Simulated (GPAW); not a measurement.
# TaO2 (P4_2/mnm) in GPAW: settings compared

Aim: see how the results for TaO2 move with the level of theory and the settings. Levels: r2SCAN, TB-mBJ. Tasks: band structure, single point.

Everything below comes from runs of GPAW 26.7.0. Logs are shortened: lines on timing, memory, paths and dates and some standing lists are left out, and cuts for length are marked. The log counts tension as positive stress, the text compression.

## 1. The crystal as given

The structure is tetragonal, space group P4_2/mnm (No. 136). The conventional cell has a = 5.007 Å, b = 5.007 Å, c = 2.876 Å, α = 90.00°, β = 90.00°, γ = 90.00°. Ta (site symmetry mmm) is surrounded by 6 O at 2.02 to 2.09 Å. O (site symmetry m2m) is surrounded by 3 Ta at 2.02 to 2.09 Å.

The cell comes from a database or a generator and needn't be the stable form of this composition.

## 2. Band structure, r2SCAN

File run.py:

```python
from ase import Atoms
from ase.dft.bandgap import bandgap
from ase.io import write
from ase.units import GPa
from gpaw import GPAW, PW

atoms = Atoms(['Ta', 'Ta', 'O', 'O', 'O', 'O'],
              cell=[[5.007146, 0.0, 0.0],
                    [0.0, 5.007146, 0.0],
                    [0.0, 0.0, 2.876101]],
              scaled_positions=[[0.5, 0.5, 0.0],
                                [0.0, 0.0, 0.5],
                                [0.785276, 0.785276, 0.0],
                                [0.214724, 0.214724, 0.0],
                                [0.285276, 0.714724, 0.5],
                                [0.714724, 0.285276, 0.5]],
              pbc=True)

calc = GPAW(mode=PW(800),
            xc='MGGA_X_R2SCAN+MGGA_C_R2SCAN',
            kpts={'size': (4, 4, 6), 'gamma': True},
            occupations={'name': 'fermi-dirac', 'width': 0.05},
            nbands=45,
            convergence={'density': 1e-05, 'energy': 1e-05},
            maxiter=150,
            txt='gpaw.txt')
atoms.calc = calc
energy = atoms.get_potential_energy()
forces = atoms.get_forces()
stress = atoms.get_stress()
calc.write('gs.gpw')
write('result.traj', atoms)
print(f'Energy: {energy:.6f} eV')
print('Forces (eV/A):')
print(forces.round(4))
print('Stress (GPa):', (stress / GPa).round(3))
print('Fermi level:', round(calc.get_fermi_level(), 4), 'eV')
print(f'Gap: {bandgap(calc)[0]:.4f} eV, direct: {bandgap(calc, direct=True)[0]:.4f} eV')

path = atoms.cell.bandpath('GXMGZRAZ,XR,MA', npoints=100, eps=1e-4)
bs_calc = calc.fixed_density(kpts=path, symmetry='off', nbands=65,
                             convergence={'bands': 'CBM+6.0', 'eigenstates': 1e-6}, txt='bands.txt')
bs = bs_calc.band_structure()
bs.write('bs.json')
print(f'Gap on the path: {bandgap(bs_calc)[0]:.4f} eV')
```

Potentials or basis: GPAW PAW data sets (gpaw-data 1.2.1), pw.

Command:

```bash
> OMP_NUM_THREADS=1 python run.py
```

gpaw.txt:

```text
__  _  _
 | _ |_)|_||  |
 |__||  | ||/\| - 26.7.0

Input parameters:
  mode=PW(ecut=800.0),
  convergence={'density': 1e-05, 'energy': 1e-05},
  kpts=MonkhorstPack(size=(4, 4, 6), gamma=True),
  maxiter=150,
  nbands=45,
  occupations=Occupations(name='fermi-dirac', width=0.05),
  xc=XC(name='MGGA_X_R2SCAN+MGGA_C_R2SCAN')

Diagonalizing LCAO Hamiltonian
Converting LCAO to pw mode
    .-----------.
   /|           |
  / |           |
 *  |  O        |
 |  .-----O-----.
 Ta/     Ta  O /
 |/ O         /
 *-----------*

Atoms  # Å, Bohr magnetons
|   | symbol |        x |        y |        z |    initial magnetic moments |
|---|--------|----------|----------|----------|-----------------------------|
| 0 |     Ta | 2.503573 | 2.503573 | 0.000000 | ( 0.0000,  0.0000,  0.0000) |
| 1 |     Ta | 0.000000 | 0.000000 | 1.438050 | ( 0.0000,  0.0000,  0.0000) |
| 2 |      O | 3.931992 | 3.931992 | 0.000000 | ( 0.0000,  0.0000,  0.0000) |
| 3 |      O | 1.075154 | 1.075154 | 0.000000 | ( 0.0000,  0.0000,  0.0000) |
| 4 |      O | 1.428419 | 3.578727 | 1.438050 | ( 0.0000,  0.0000,  0.0000) |
| 5 |      O | 3.578727 | 1.428419 | 1.438050 | ( 0.0000,  0.0000,  0.0000) |

Unit cell  # Å
| periodic |        x |        y |        z |  lengths |    angles |
|----------|----------|----------|----------|----------|-----------|
|      yes | 5.007146 | 0.000000 | 0.000000 | 5.007146 | 90.000000 |
|      yes | 0.000000 | 5.007146 | 0.000000 | 5.007146 | 90.000000 |
|      yes | 0.000000 | 0.000000 | 2.876101 | 2.876101 | 90.000000 |

Number of symmetries: 8
Symmetry operations  # r_c * U_cc + t_c -> r_c
|   | kind |            matrix            |
|---|------|------------------------------|
| 0 |  E   |  1, 0, 0,  0, 1, 0,  0, 0, 1 |
| 1 |  σ   |  1, 0, 0,  0, 1, 0,  0, 0,-1 |
| 2 |  σ   |  0, 1, 0,  1, 0, 0,  0, 0, 1 |
| 3 |  C2  |  0, 1, 0,  1, 0, 0,  0, 0,-1 |
| 4 |  σ   |  0,-1, 0, -1, 0, 0,  0, 0, 1 |
| 5 |  C2  |  0,-1, 0, -1, 0, 0,  0, 0,-1 |
| 6 |  C2  | -1, 0, 0,  0,-1, 0,  0, 0, 1 |
| 7 |  i   | -1, 0, 0,  0,-1, 0,  0, 0,-1 |

BZ-sampling:
  Number of BZ points: 96
  Number of IBZ points: 28

  Monkhorst-Pack size: [4, 4, 6]
  Monkhorst-Pack shift: [0.125, 0.125, 0.08333333333333333]

K-points  # in reciprocal-cell coordinates
|     |                                coordinates |     weight |
|-----|--------------------------------------------|------------|
|   0 | (  0.00000000,   0.00000000,   0.00000000) | 0.01041667 |
|   1 | (  0.00000000,   0.00000000,   0.16666667) | 0.02083333 |
|   2 | (  0.00000000,   0.00000000,   0.33333333) | 0.02083333 |
|   3 | (  0.00000000,   0.00000000,   0.50000000) | 0.01041667 |
|   4 | (  0.25000000,  -0.25000000,   0.00000000) | 0.02083333 |
|   5 | (  0.25000000,  -0.25000000,   0.16666667) | 0.04166667 |
|   6 | (  0.25000000,  -0.25000000,   0.33333333) | 0.04166667 |
|   7 | (  0.25000000,  -0.25000000,   0.50000000) | 0.02083333 |
|   8 | (  0.25000000,   0.00000000,   0.00000000) | 0.04166667 |
|   9 | (  0.25000000,   0.00000000,   0.16666667) | 0.08333333 |
| ... |                                            |            |
|  27 | (  0.50000000,   0.50000000,   0.50000000) | 0.01041667 |

Plane wave coefficients: 3725
Cutoff: 800.0 eV

Spin-components: 1 (collinear spins)
Bands:           45
Projectors:      32
Spin-degeneracy: 2
Datatype:        complex128

Parallelization:
  kpt:    1
  domain: 1
  band:   1

Density:
  Valence electrons: 50.0
  Components: 1
  Grid points: [35 35 20]
  Charge: 0.0  # |e|

Potential:
  Grid points: [35 35 20]

species:
  Ta:
    name:    Tantalum
    Z:       73.0
    valence: 13
    core:    60
    charge:  0.0  # [|e|]
    compensation charges:
      type: gauss
      rc: 0.42  # [Å]
      lmax: 2
    cutoffs:
      filter: 2.36  # [Å]
      core: 3.45  # [Å]
    projectors
    | kind |    occ | energy [eV] | rcut [Å] |
    |------|--------|-------------|----------|
    |   5s |  2.000 |     -72.790 |    1.365 |
    |   6s |  2.000 |      -5.429 |    1.365 |
    |   5p |  6.000 |     -39.427 |    1.349 |
    |   6p |  0.000 |      -1.396 |    1.349 |
    |   5d |  3.000 |      -3.603 |    1.307 |
    |    d |        |      23.609 |    1.307 |

    Using partial waves for Ta as LCAO basis

  O:
    name:    Oxygen
    Z:       8.0
    valence: 6
    core:    2
    charge:  0.0  # [|e|]
    compensation charges:
      type: gauss
      rc: 0.21  # [Å]
      lmax: 2
    cutoffs:
      filter: 1.17  # [Å]
      core: 0.83  # [Å]
    projectors
    | kind |    occ | energy [eV] | rcut [Å] |
    |------|--------|-------------|----------|
    |   2s |  2.000 |     -23.961 |    0.688 |
    |   2p |  4.000 |      -9.029 |    0.598 |
    |    s |        |       3.251 |    0.688 |
    |    p |        |      18.182 |    0.598 |
    |    d |        |       0.000 |    0.619 |

    Using partial waves for O as LCAO basis

Reference energy: -856508.292006  # eV

eigensolver:
  PPCG
  Converge bands: occupied
  niter=2

density mixing:
  MSR1-Mixer
  Pratt-step length: 0.05
  Maximum mixing coefficient: 0.75
  Old densities: 10
  SVD Regularization: 0.005
  Good broyden scale: 1.0
  Trust region scale: 1.0
  Backstep threshold: 4.0
  History deletion threshold: 6.0
  Fourier metric: weight=20.0, sigma=0.015

occupation numbers:
  Fermi-Dirac:
    width: 0.0500  # eV

poisson solver:
  ecut: 6400.0  # eV

xc functional:
  name: MGGA_X_R2SCAN+MGGA_C_R2SCAN with 2 nearest neighbor stencil

convergence criteria:
- Maximum integral of absolute [dens]ity change: 1e-05 electrons / valence electron
- Maximum [total energy] change in last 3 cyles: 1e-05 eV / valence electron
- Maximum integral of absolute [eigenst]ate change: 4e-08 eV^2 / valence electron
maximum number of iterations: 150

SCF iterations
|iter     | |      energy | eigst |  dens |
|---------|-|-------------|-------|-------|
|iter:   1| | -110.283197 | +0.30 |       |
|iter:   2| |  -91.710715 | -1.29 | -0.84 |
|iter:   3| |  -87.874314 | -0.74 | -0.89 |
|iter:   4| |  -87.855835 | -1.81 | -1.44 |
|iter:   5| |  -87.906780 | -2.65 | -1.73 |
|iter:   6| |  -87.908042 | -3.64 | -2.46 |
|iter:   7| |  -87.901026 | -4.10 | -2.44 |
|iter:   8| |  -87.901791 | -4.84 | -3.04 |
|iter:   9| |  -87.901836 | -5.99 | -3.63 |
|iter:  10| |  -87.901849c| -6.71 | -3.85 |
|iter:  11| |  -87.901858c| -7.60c| -4.39 |
|iter:  12| |  -87.901859c| -8.10c| -5.04c|

Converged in 12 steps
Energy contributions relative to reference atoms: (reference = -856508.292006)

Energy contributions:
  Kinetic:          58.866202
  Coulomb:         -66.413720
  Zero:              0.538671
  External:          0.000000
  Xc:              -80.884014
  Entropy:          -0.017995
  Spinorbit:         0.000000
  ----------------------------
  Free energy:     -87.910856
  Extrapolated:    -87.901859

dipole moment: (-17.981131, -17.981131, -26.463592)  # |e|*Ang

Fermi level: 9.132
Eigenvalues  # (at kpt = [0.000, 0.000, 0.000])
| band index |      eig [eV] | occ [0-2] |
|------------|---------------|-----------|
|          0 |       -62.562 |     2.000 |
|        ... |               |           |
|         18 |         3.188 |     2.000 |
|         19 |         4.429 |     2.000 |
|         20 |         4.875 |     2.000 |
|         21 |         4.875 |     2.000 |
|         22 |         5.159 |     2.000 |
|         23 |         5.702 |     2.000 |
[... 8 lines left out ...]
|         32 |        15.371 |     0.000 |
|         33 |        15.371 |     0.000 |
|        ... |               |           |
|         44 |        27.884 |     0.000 |

No gap
No difference between direct/indirect transitions

Forces  # eV/Ang
|        x |        y |       z |
|----------|----------|---------|
|  0.00000 | -0.00000 | 0.00000 |  # Ta   0
|  0.00000 |  0.00000 | 0.00000 |  # Ta   1
| -0.21607 | -0.21607 | 0.00000 |  # O    2
|  0.21607 |  0.21607 | 0.00000 |  # O    3
| -0.21609 |  0.21609 | 0.00000 |  # O    4
|  0.21609 | -0.21609 | 0.00000 |  # O    5

Stress tensor  # eV/Ang^3
|         x |         y |        z |
|-----------|-----------|----------|
|  0.038748 | -0.000006 | 0.000000 |
| -0.000006 |  0.038748 | 0.000000 |
|  0.000000 |  0.000000 | 0.036807 |

# Writing to gs.gpw (mode='')
```

Run time: 12 min. Hardware: 1 thread of Arm Neoverse V2, shared host; peak memory 0.94 GiB.

What came out:

```
Free energy             : -87.9109 eV
Pressure                : -6.1 GPa
Largest force           : 0.306 eV/Å
Band gap along the path : none (metal or under the smearing width)
```

Forces in eV/Å, atoms in the order of the input:
```
Ta   0.000  0.000  0.000
Ta   0.000  0.000  0.000
O   -0.216 -0.216  0.000
O    0.216  0.216  0.000
O   -0.216  0.216  0.000
O    0.216 -0.216  0.000
```

Levels at the corners of the path, in eV from the Fermi level:
| point | band 22 | band 23 | band 24 | band 25 | band 26 | band 27 | band 28 | band 29 | band 30 | band 31 |
| --- | --- | --- | --- | --- | --- | --- | --- | --- | --- | --- |
| Γ | -4.26 | -3.97 | -3.43 | -1.85 | -1.46 | 0.61 | 1.88 | 1.88 | 3.26 | 3.91 |
| X | -4.68 | -4.17 | -4.17 | -0.90 | -0.90 | 2.38 | 2.38 | 2.65 | 2.65 | 4.99 |
| M | -5.03 | -4.31 | -4.31 | -1.70 | -1.70 | 1.94 | 1.94 | 2.76 | 2.76 | 4.63 |
| Γ | -4.26 | -3.97 | -3.43 | -1.85 | -1.46 | 0.61 | 1.88 | 1.88 | 3.26 | 3.91 |
| Z | -5.63 | -4.70 | -4.70 | 1.24 | 1.24 | 1.74 | 1.74 | 4.15 | 4.15 | 5.38 |
| R | -5.39 | -4.53 | -4.53 | -0.33 | -0.33 | 2.29 | 2.29 | 4.17 | 4.17 | 4.77 |
| A | -4.87 | -4.14 | -4.14 | 0.79 | 0.79 | 1.29 | 1.29 | 4.15 | 4.15 | 6.25 |
| Z | -5.63 | -4.70 | -4.70 | 1.24 | 1.24 | 1.74 | 1.74 | 4.15 | 4.15 | 5.38 |
| X | -4.68 | -4.17 | -4.17 | -0.90 | -0.90 | 2.38 | 2.38 | 2.65 | 2.65 | 4.99 |
| R | -5.39 | -4.53 | -4.53 | -0.33 | -0.33 | 2.29 | 2.29 | 4.17 | 4.17 | 4.77 |
| M | -5.03 | -4.31 | -4.31 | -1.70 | -1.70 | 1.94 | 1.94 | 2.76 | 2.76 | 4.63 |
| A | -4.87 | -4.14 | -4.14 | 0.79 | 0.79 | 1.29 | 1.29 | 4.15 | 4.15 | 6.25 |

Caveat: the k mesh is coarse (spacing up to 0.36 Å⁻¹), so the values aren't converged; the PAW data sets were made with another functional, which shifts forces and pressure a little; spin-orbit coupling is left out, which moves the levels of the heavy elements.

## 3. Single point, TB-mBJ

File run.py:

```python
from ase import Atoms
from ase.dft.bandgap import bandgap
from ase.io import write
from gpaw import GPAW, PW

atoms = Atoms(['Ta', 'Ta', 'O', 'O', 'O', 'O'],
              cell=[[5.007146, 0.0, 0.0],
                    [0.0, 5.007146, 0.0],
                    [0.0, 0.0, 2.876101]],
              scaled_positions=[[0.5, 0.5, 0.0],
                                [0.0, 0.0, 0.5],
                                [0.785276, 0.785276, 0.0],
                                [0.214724, 0.214724, 0.0],
                                [0.285276, 0.714724, 0.5],
                                [0.714724, 0.285276, 0.5]],
              pbc=True)

calc = GPAW(mode=PW(800),
            xc='TB09',
            kpts={'size': (4, 4, 6), 'gamma': True},
            occupations={'name': 'fermi-dirac', 'width': 0.05},
            nbands=45,
            convergence={'density': 1e-05, 'energy': 1e-05},
            eigensolver='cg',
            maxiter=150,
            txt='gpaw.txt')
atoms.calc = calc
energy = atoms.get_potential_energy()
calc.write('gs.gpw')
write('result.traj', atoms)
print('Fermi level:', round(calc.get_fermi_level(), 4), 'eV')
print(f'Gap: {bandgap(calc)[0]:.4f} eV, direct: {bandgap(calc, direct=True)[0]:.4f} eV')
```

Potentials or basis: GPAW PAW data sets for LDA (gpaw-data 1.2.1), pw.

Command:

```bash
> OMP_NUM_THREADS=1 python run.py
```

Wall time 6 min (1 thread of Arm Neoverse V2, shared host); peak memory 0.43 GiB.

The run converged. Its results:

| Item | Value |
| --- | --- |
| Band gap on the k mesh | none (metal or under the smearing width) |

Levels at points of the mesh, in eV from the Fermi level:
| k point | band 21 | band 22 | band 23 | band 24 | band 25 | band 26 | band 27 | band 28 | band 29 | band 30 |
| --- | --- | --- | --- | --- | --- | --- | --- | --- | --- | --- |
| (0.00, 0.00, 0.00) | -4.72 | -4.72 | -4.50 | -3.93 | -1.94 | -1.50 | 0.98 | 2.09 | 2.09 | 3.41 |
| (0.00, 0.00, 0.50) | -5.72 | -5.72 | -5.07 | -5.07 | 1.36 | 1.36 | 1.99 | 1.99 | 3.93 | 3.93 |
| (0.50, 0.00, 0.00) | -5.10 | -5.10 | -4.56 | -4.56 | -1.01 | -1.01 | 2.61 | 2.61 | 2.86 | 2.86 |
| (0.50, 0.00, 0.50) | -5.66 | -5.66 | -4.90 | -4.90 | 0.05 | 0.05 | 2.45 | 2.45 | 3.88 | 3.88 |
| (0.50, 0.50, 0.00) | -5.42 | -5.42 | -4.81 | -4.81 | -1.77 | -1.77 | 2.14 | 2.14 | 2.89 | 2.89 |
| (0.50, 0.50, 0.50) | -5.17 | -5.17 | -4.60 | -4.60 | 1.03 | 1.03 | 1.63 | 1.63 | 3.92 | 3.92 |

Caveat: the k mesh is coarse (spacing up to 0.36 Å⁻¹), so the values aren't converged; a model potential gives levels but no total energy; the PAW data sets were made with another functional, which shifts forces and pressure a little.
